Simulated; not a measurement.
# V2O5: an SCF session, part 3 of 3

Wanted: energy, forces and, where spin is on, moments of V2O5 in this cell. V2O5 is taken in its deposited structure (space group Pmmn), 14 atoms in the cell. Source: COD entry 9012221.

DFT PBE+U, PAW, plane waves, scalar-relativistic; U − J = 6.1 eV on V d. Earlier steps stand in the parts before.

### Step 5. A switch to direct minimisation allowed after 20 iterations, with a limit of 100

File input.yaml:

```yaml
crystal:
  lattice:
    - [3.571, 0.0, 0.0]
    - [0.0, 11.544, 0.0]
    - [0.0, 0.0, 4.383]
  atoms:
    - { symbol: V, position: [0.0, 0.35123, 0.8914], spin: 2.0 }
    - { symbol: V, position: [0.0, 0.64877, 0.8914], spin: 2.0 }
    - { symbol: V, position: [0.5, 0.85123, 0.1086], spin: 2.0 }
    - { symbol: V, position: [0.5, 0.14877, 0.1086], spin: 2.0 }
    - { symbol: O, position: [0.0, 0.1809, 0.0028] }
    - { symbol: O, position: [0.0, 0.8191, 0.0028] }
    - { symbol: O, position: [0.5, 0.6809, 0.9972] }
    - { symbol: O, position: [0.5, 0.3191, 0.9972] }
    - { symbol: O, position: [0.0, 0.3545, 0.5303] }
    - { symbol: O, position: [0.0, 0.6455, 0.5303] }
    - { symbol: O, position: [0.5, 0.8545, 0.4697] }
    - { symbol: O, position: [0.5, 0.1455, 0.4697] }
    - { symbol: O, position: [0.0, 0.5, 0.9992] }
    - { symbol: O, position: [0.5, 0.0, 0.0008] }
magnetization:
  spin_polarized: true
hamiltonian:
  xc: pbe
  pseudopotentials: { kind: paw }
  hubbard: { sites: [{ species: V, l: d, u_eff: 6.1 }] }
basis:
  ecutwfc: 420
kpoints:
  mp_grid: { grid: [6, 2, 5] }
scf:
  occupations: { method: fermi_dirac, width: 0.05 }
  lower_state_search: "off"
  max_iter: 100
  convergence: { dm_fallback: { after: 20 } }
output:
  forces: true
  stress: true
```

On the command line:

```sh
> dft run input.yaml --threads 2 --pin off --max-ram 5120MiB --backend cpu --events-out ev --progress --plain --runs-dir out
```

What it wrote:

```text
[... 24 lines as in an earlier run ...]
Starting moments: Σ|m| = 8 μB on 4 of 14 sites
[... 2 lines as in an earlier run ...]
SCF iter   1: F=—  HF=-17303.850262 eV  |F-HF|=—  |Δ(HF+E_count)|=         —  Δρ=8.20e-2 (↑6.08e-2 ↓8.20e-2)  dr2=1.46e1  dr2_m=5.90e0  M=0.025 μB ∫|m|=8.143 μB  β_m=0.30  ethr=3.10e-3  ⟨swp⟩=5.9  Hψ=12458  notcnv=0  defer=2
[... 2 lines as in an earlier run ...]
SCF iter   2: F=—  HF=-17303.449811 eV  |F-HF|=—  |Δ(HF+E_count)|=   4.00e-1  Δρ=5.61e-2 (↑4.71e-2 ↓5.61e-2)  dr2=4.52e0  dr2_m=3.45e0  M=0.000 μB ∫|m|=6.948 μB  β_m=0.30  ethr=3.10e-3  ⟨swp⟩=2.0  Hψ=5901  notcnv=0  defer=514
SCF iter   3: F=—  HF=-17303.619314 eV  |F-HF|=—  |Δ(HF+E_count)|=   1.70e-1  Δρ=3.98e-2 (↑3.14e-2 ↓3.98e-2)  dr2=1.95e0  dr2_m=1.76e0  M=0.000 μB ∫|m|=6.763 μB  β_m=0.30  ethr=3.10e-3  ⟨swp⟩=2.2  Hψ=5051  notcnv=0  defer=514
SCF iter   4: F=—  HF=-17303.860657 eV  |F-HF|=—  |Δ(HF+E_count)|=   2.41e-1  Δρ=2.96e-2 (↑2.96e-2 ↓2.60e-2)  dr2=3.93e-1  dr2_m=1.17e0  M=0.000 μB ∫|m|=5.961 μB  β_m=0.30  ethr=1.74e-3  ⟨swp⟩=2.5  Hψ=5014  notcnv=0  defer=514
SCF iter   5: F=—  HF=-17304.205550 eV  |F-HF|=—  |Δ(HF+E_count)|=   3.45e-1  Δρ=2.40e-2 (↑2.40e-2 ↓1.95e-2)  dr2=1.09e-1  dr2_m=7.53e-1  M=0.000 μB ∫|m|=5.462 μB  β_m=0.30  ethr=3.51e-4  ⟨swp⟩=2.2  Hψ=5516  notcnv=0  defer=501
SCF iter   6: F=—  HF=-17304.478224 eV  |F-HF|=—  |Δ(HF+E_count)|=   2.73e-1  Δρ=1.79e-2 (↑1.60e-2 ↓1.79e-2)  dr2=2.13e-2  dr2_m=4.72e-1  M=0.000 μB ∫|m|=5.108 μB  β_m=0.30  ethr=9.74e-5  ⟨swp⟩=2.4  Hψ=5422  notcnv=0  defer=501
SCF iter   7: F=—  HF=-17304.650959 eV  |F-HF|=—  |Δ(HF+E_count)|=   1.73e-1  Δρ=1.51e-2 (↑1.51e-2 ↓1.40e-2)  dr2=1.27e-2  dr2_m=3.50e-1  M=0.000 μB ∫|m|=4.680 μB  β_m=0.30  ethr=1.90e-5  ⟨swp⟩=2.3  Hψ=5053  notcnv=0  defer=501
SCF iter   8: F=—  HF=-17304.780041 eV  |F-HF|=—  |Δ(HF+E_count)|=   1.29e-1  Δρ=1.27e-2 (↑1.20e-2 ↓1.27e-2)  dr2=2.41e-3  dr2_m=2.51e-1  M=0.000 μB ∫|m|=4.354 μB  β_m=0.30  ethr=1.13e-5  ⟨swp⟩=2.1  Hψ=5091  notcnv=0  defer=501
SCF iter   9: F=—  HF=-17304.871899 eV  |F-HF|=—  |Δ(HF+E_count)|=   9.19e-2  Δρ=1.11e-2 (↑1.11e-2 ↓1.07e-2)  dr2=9.74e-4  dr2_m=1.97e-1  M=0.000 μB ∫|m|=4.023 μB  β_m=0.30  ethr=2.15e-6  ⟨swp⟩=2.4  Hψ=5563  notcnv=0  defer=501
Mixer restart at iter 9: flushing history
spin-set hold released at iteration 9 (site moments contracting): the magnetisation degrees of freedom join the quasi-Newton model from the next iteration; the mixer history was flushed
SCF iter  10: F=—  HF=-17304.941866 eV  |F-HF|=—  |Δ(HF+E_count)|=   7.00e-2  Δρ=1.02e-2 (↑1.02e-2 ↓9.37e-3)  dr2=2.26e-3  dr2_m=1.58e-1  M=0.000 μB ∫|m|=3.725 μB  β_m=0.31  ethr=8.70e-7  ⟨swp⟩=2.9  Hψ=5507  notcnv=0  defer=501
SCF iter  11: F=—  HF=-17305.121548 eV  |F-HF|=—  |Δ(HF+E_count)|=   1.80e-1  Δρ=7.57e-3 (↑4.72e-3 ↓7.57e-3)  dr2=1.52e-2  dr2_m=6.20e-2  M=0.000 μB ∫|m|=2.696 μB  β_m=0.58  ethr=8.70e-7  ⟨swp⟩=3.6  Hψ=8514  notcnv=0  defer=499
SCF iter  12: F=—  HF=-17305.236881 eV  |F-HF|=—  |Δ(HF+E_count)|=   1.15e-1  Δρ=4.70e-3 (↑4.70e-3 ↓2.25e-3)  dr2=1.68e-2  dr2_m=1.90e-2  M=0.000 μB ∫|m|=1.270 μB  β_m=0.73  ethr=8.70e-7  ⟨swp⟩=3.4  Hψ=9088  notcnv=0  defer=496
SCF iter  13: F=—  HF=-17305.266775 eV  |F-HF|=—  |Δ(HF+E_count)|=   2.99e-2  Δρ=1.97e-3 (↑1.02e-3 ↓1.97e-3)  dr2=2.96e-3  dr2_m=3.23e-3  M=0.000 μB ∫|m|=0.602 μB  β_m=0.87  ethr=8.70e-7  ⟨swp⟩=3.0  Hψ=7603  notcnv=0  defer=499
[... 8 lines left out ...]
SCF iter  21: F=-17305.278346 eV  HF=-17305.278346 eV  |F-HF|=2.06e-8  |Δ(HF+E_count)|=   2.69e-8  Δρ=2.84e-6 (↑2.41e-6 ↓2.84e-6)  dr2=3.23e-8  dr2_m=1.94e-9  M=0.000 μB ∫|m|=0.000 μB  β_m=0.84  ethr=8.93e-11  ⟨swp⟩=9.8  Hψ=13389  notcnv=0
iter 22 did not close the SCF: its close was put off for a magnetic moment that had not settled (scf_convergence_deferred on its scf_iter line)
SCF iter  22: F=-17305.278346 eV  HF=-17305.278346 eV  |F-HF|=5.20e-10  |Δ(HF+E_count)|=   3.76e-9  Δρ=6.52e-7 (↑6.52e-7 ↓6.49e-7)  dr2=1.07e-9  dr2_m=4.51e-10  M=0.000 μB ∫|m|=0.000 μB  β_m=0.92  ethr=2.88e-11  ⟨swp⟩=1.8  Hψ=8590  notcnv=0
SCF iter  23: F=-17305.278346 eV  HF=-17305.278346 eV  |F-HF|=3.93e-10  |Δ(HF+E_count)|=   2.34e-9  Δρ=3.73e-7 (↑3.34e-7 ↓3.73e-7)  dr2=6.04e-10  dr2_m=6.26e-11  M=0.000 μB ∫|m|=0.000 μB  ethr=1.00e-12  ⟨swp⟩=1.0  Hψ=9466  notcnv=0
[... 1 line as in an earlier run ...]
SCF 1 converged in 23 iterations: F = -17305.278346 eV  dr2 = 6.04e-10
SCF converged after 23 iterations
Magnetization: 0.0000 μB (56.0000 up, 56.0000 down)
Absolute magnetization: 0.0000 μB (∫|ρ↑−ρ↓|, with the PAW one-centre terms)
Spin contamination: 0.0000 ħ² per cell (⟨S²⟩ above its minimum at these occupations)
Per-site moments (μB) at R_I (Å): [(1.1656475251032169e-7, 0.6530499561010158), (1.165647524050478e-7, 0.6530499561010158), (1.1656475253774787e-7, 0.6530499561010158), (1.1656475249302885e-7, 0.6530499561010158), (-3.1504118193501245e-7, 0.776182197140444), (-3.150411817859887e-7, 0.7761821971404439), (-3.150411819752547e-7, 0.776182197140444), (-3.1504118186854477e-7, 0.7761821971404439), (-2.0848547806643805e-7, 0.6530499561010158), (-2.0848547803791115e-7, 0.6530499561010158), (-2.0848547802656824e-7, 0.6530499561010158), (-2.0848547808313506e-7, 0.6530499561010158), (4.5691847528806417e-7, 0.7347492479345279), (4.5691847539004916e-7, 0.7347492479345279)]
Free energy (F): -17305.278346 eV
Harris-Foulkes:  -17305.278346 eV  (|F-HF|=3.93e-10)
Internal energy: -17305.278346 eV  (E = F + TS)
E sigma→0 (E₀):  -17305.278346 eV
Fermi energy:    5.661278 eV
[... 43 lines left out: energy terms, forces, stress, bands ...]
Occupation matrices written to <dir>
```

It took 25 s on 2 threads of Intel Xeon 6975P-C (Granite Rapids), shared host; peak memory 0.95 GiB.

The run closes after 23 iterations, non-magnetic, a gap of 2.70 eV on the k-mesh. The switch to direct minimisation never came, so the higher limit alone did it. Against step 4: the same free energy.

### Step 6. Back to the default settings

File input.yaml:

```yaml
crystal:
  lattice:
    - [3.571, 0.0, 0.0]
    - [0.0, 11.544, 0.0]
    - [0.0, 0.0, 4.383]
  atoms:
    - { symbol: V, position: [0.0, 0.35123, 0.8914], spin: 2.0 }
    - { symbol: V, position: [0.0, 0.64877, 0.8914], spin: 2.0 }
    - { symbol: V, position: [0.5, 0.85123, 0.1086], spin: 2.0 }
    - { symbol: V, position: [0.5, 0.14877, 0.1086], spin: 2.0 }
    - { symbol: O, position: [0.0, 0.1809, 0.0028] }
    - { symbol: O, position: [0.0, 0.8191, 0.0028] }
    - { symbol: O, position: [0.5, 0.6809, 0.9972] }
    - { symbol: O, position: [0.5, 0.3191, 0.9972] }
    - { symbol: O, position: [0.0, 0.3545, 0.5303] }
    - { symbol: O, position: [0.0, 0.6455, 0.5303] }
    - { symbol: O, position: [0.5, 0.8545, 0.4697] }
    - { symbol: O, position: [0.5, 0.1455, 0.4697] }
    - { symbol: O, position: [0.0, 0.5, 0.9992] }
    - { symbol: O, position: [0.5, 0.0, 0.0008] }
magnetization:
  spin_polarized: true
hamiltonian:
  xc: pbe
  pseudopotentials: { kind: paw }
  hubbard: { sites: [{ species: V, l: d, u_eff: 6.1 }] }
basis:
  ecutwfc: 420
kpoints:
  mp_grid: { grid: [6, 2, 5] }
scf:
  occupations: { method: fermi_dirac, width: 0.05 }
  lower_state_search: "off"
output:
  forces: true
  stress: true
  write_density: true
  write_potential: true
  elf: true
  volumetric_format: npy
```

On the command line:

```sh
> dft run input.yaml --threads 2 --pin off --max-ram 5120MiB --backend cpu --events-out ev --progress --plain --runs-dir out
```

Its history (converged in 23 iterations):

```tsv
iteration	Harris–Foulkes energy + 17304 (eV)	largest residual (eV)	M (μB)	∫|m| (μB)
1	0.1497	1.46e+01	0.03	8.14
2	0.5502	4.52e+00	0.00	6.95
3	0.3807	1.95e+00	0.00	6.76
4	0.1393	1.17e+00	0.00	5.96
5	-0.2055	7.53e-01	0.00	5.46
6	-0.4782	4.72e-01	0.00	5.11
8	-0.7800	2.51e-01	0.00	4.35
9	-0.8719	1.97e-01	0.00	4.02
11	-1.1215	6.20e-02	0.00	2.70
13	-1.2668	3.23e-03	0.00	0.60
15	-1.2774	7.19e-04	0.00	0.11
16	-1.2782	4.48e-05	0.00	0.05
18	-1.2783	8.72e-06	0.00	0.00
20	-1.2783	2.45e-07	0.00	0.00
21	-1.2783	3.23e-08	0.00	0.00
23	-1.2783	6.61e-10	0.00	0.00
```

Run time: 29 s. Hardware: 2 threads of Intel Xeon 6975P-C (Granite Rapids), shared host; peak memory 0.93 GiB.

The run closes after 23 iterations, non-magnetic, a gap of 2.70 eV on the k-mesh. Against step 4: the same free energy.

### Step 7. The histories together

Decimal logarithm of the largest residual (eV) by iteration, counted through all cycles of a run:

| iteration | step 2 | step 4 | step 5 | step 6 |
| --- | --- | --- | --- | --- |
| 1 | 1.2 | 1.2 | 1.2 | 1.2 |
| 2 | 0.7 | 0.7 | 0.7 | 0.7 |
| 3 | 0.3 | 0.3 | 0.3 | 0.3 |
| 4 | 0.1 | 0.1 | 0.1 | 0.1 |
| 5 | -0.1 | -0.1 | -0.1 | -0.1 |
| 7 | -0.5 | -0.5 | -0.5 | -0.5 |
| 9 | -0.7 | -0.7 | -0.7 | -0.7 |
| 11 | -1.2 | -1.2 | -1.2 | -1.2 |
| 13 | - | -2.5 | -2.5 | -2.5 |
| 15 | - | -3.1 | -3.1 | -3.1 |
| 17 | - | -4.1 | -4.1 | -4.1 |
| 19 | - | -5.8 | -5.8 | -5.8 |
| 21 | - | -7.5 | -7.5 | -7.5 |
| 23 | - | -9.2 | -9.2 | -9.2 |

### Step 8. What came out

What follows sums up all 3 parts.

| quantity | value |
| --- | --- |
| first try | not converged after 12 iterations |
| step 4: iteration limit raised to 200 | converged in 23 iterations |
| step 5: a switch to direct minimisation allowed after 20 iterations, with a limit of 100 | converged in 23 iterations |
| step 6: the default settings | converged in 23 iterations |
| state reached in step 4 | non-magnetic, a gap of 2.70 eV on the k-mesh |
| largest force there | 0.220 eV/Å |

In words: The iteration limit is simply too low. 3 of 3 changes make it converge; “iteration limit raised to 200” does so in 23 iterations, and none in fewer.
